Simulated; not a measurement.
Debugging a calculation of Hf$_{2}$Si

Intended: Hf$_{2}$Si, PBEsol, plane waves and PAW. The input:

```yaml
crystal:
  lattice:
    - [-3.275352224, 3.275352224, 2.582823393]
    - [3.275352224, -3.275352224, 2.582823393]
    - [3.275352224, 3.275352224, -2.582823393]
  atoms:
    - { symbol: Hf, position: [0.84351362, 0.65648638, 0.5] }
    - { symbol: Hf, position: [0.34351362, 0.84351362, 0.18702724] }
    - { symbol: Hf, position: [0.15648638, 0.34351362, 0.5] }
    - { symbol: Hf, position: [0.65648638, 0.15648638, 0.81297276] }
    - { symbol: Si, position: [0.75, 0.75, 0.0] }
    - { symbol: Si, position: [0.25, 0.25, 0.0] }
basis:
  ecutwfc: 420
kpoints:
  mp_grid: { grid: [10, 10, 10] }
hamiltonian:
  xc: pbesol
scf:
  occupations: { method: gaussian, width: 0.1 }
output:
  forces: true
  stress: true
  eigenvalues: true
magnetization:
  spin_orbit: true
```

Command:

```bash
dft run input.yaml --threads 1 --pin off --max-ram 2560MiB --backend cpu --events-out ev --progress --plain --runs-dir out
```

The program printed:

```text
Error: inconsistent input (magnetization.spin_orbit, magnetization.noncollinear): true requires noncollinear: true — spin–orbit coupling acts on 2-spinor wavefunctions; set both flags
```

Question: Name the fault and the cure.

Answer: The fault is spin-orbit coupling without non-collinear spin. The coupling acts on two-component spinors. The cure is the spin-orbit key removed, as no coupling was intended (to keep it, non-collinear spin must be switched on).

Fix:

```diff
-magnetization:
-  spin_orbit: true
```

Result of the mended run: a largest force of 0.044 eV/Å, no gap.

The mended run took 80 s on 1 thread of Intel(R) Xeon(R) Processor @ 2.50GHz (Skylake/Cascade Lake), on a shared host, peak memory 0.77 GiB.